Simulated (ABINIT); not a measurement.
## CaHg: single point with PBE

The system is CaHg.

```
Hg Ca
1.0
     3.75465    0.00000    0.00000
     0.00000    3.75465    0.00000
     0.00000    0.00000    3.75465
Hg Ca
1 1
Direct
  0.50087 0.49552 0.49594
  0.00099 0.99811 0.99912
```

The cell comes from a database or a generator and needn't be the stable form of this composition.

The cell isn't the ideal one: atoms moved at random, drawn with an rms of 0.05 Å.

```json
{
 "Program": "ABINIT 10.8.3 (patched build)",
 "Task": "single point",
 "Functional": "PBE",
 "Potentials or basis": "JTH PAW PBE v2.0",
 "Cutoff": "517 eV",
 "k mesh": "7 × 7 × 7",
 "Occupations": "fermi-dirac, width 0.05 eV",
 "Spin": "no spin polarisation",
 "Fine-grid cutoff": "1034.03 eV",
 "Exchange and correlation inside the PAW spheres": "full angular mesh (pawxcdev 0, this build's default; the released program takes 1)"
}
```

- Pressure: 1.2 GPa
- Largest force: 0.032 eV/Å
- Band gap on the k mesh: none (metal or under the smearing width)
- Valence electrons inside the program's atomic spheres: Hg 9.99; Ca 7.42

Forces in eV/Å, atoms in the order of the input:
```
Hg   0.000  0.020  0.025
Ca   0.000 -0.020 -0.025
```

Levels at points of the mesh, in eV from the Fermi level:
```csv
k point,band 7,band 8,band 9,band 10,band 11,band 12,band 13,band 14,band 15
"(0.00, 0.00, 0.00)",-7.21,-6.89,-6.89,-6.89,1.88,1.88,4.52,4.52,4.58
```

Run time: 2.6 min on 1 thread of Arm Neoverse V1 (shared host), peak memory 0.22 GiB.

The run has no spin-orbit coupling, so splittings on Hg are missing.
